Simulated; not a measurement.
Runs of the program on InP. It takes space group P6_3mc (No. 186, hexagonal). Conventional cell: a = 4.168 Å, b = 4.168 Å, c = 6.840 Å, α = 90.00°, β = 90.00°, γ = 120.00°. In (site symmetry 3m) is surrounded by 4 P at 2.55 to 2.56 Å. P (site symmetry 3m) has 4 In at 2.55 to 2.56 Å as nearest neighbours. Measurements of this composition are mostly on another form, of space group No. 216.

```csv
potentials or basis,cutoff (eV),basis error allowed,gap on the mesh (eV),pressure (GPa)
"all-electron LAPW, inner shells corrected to Dirac's equation",220,0.002 eV/atom,0.56,-0.9
"all-electron LAPW, non-relativistic",220,0.002 eV/atom,1.10,(a)
"all-electron LAPW, scalar-relativistic",220,0.002 eV/atom,0.56,-0.9
all-electron PAW datasets made for the crystal,240,-,0.56,-0.9
```

Alike in all rows: task band structure; level PBEsol; no spin polarisation; cell as given; k mesh 7 × 7 × 4; smearing fermi-dirac 0.05 eV.

Fill in the values left out.

(a) 0.5.

Caveats: spin-orbit coupling is left out, which moves the levels of the heavy elements; relativity is left out, which matters for the heavier elements (some runs).

A k mesh can miss the band edges, and the runs leave out spin-orbit coupling on In.

The runs don't all hold the same shells in valence.

Run times: 4 timed runs behind this (PBEsol band structure; inputs of 4 atoms) needed 51 to 59 s of wall time each, on 2 threads of Intel Xeon at 2.5 GHz (Skylake/Cascade Lake). Launch command: `dft run input.yaml --threads 2 --pin off --max-ram 8192MiB --backend cpu --events-out ev --progress --plain --runs-dir out`. The hosts were shared, and the program was a development build.
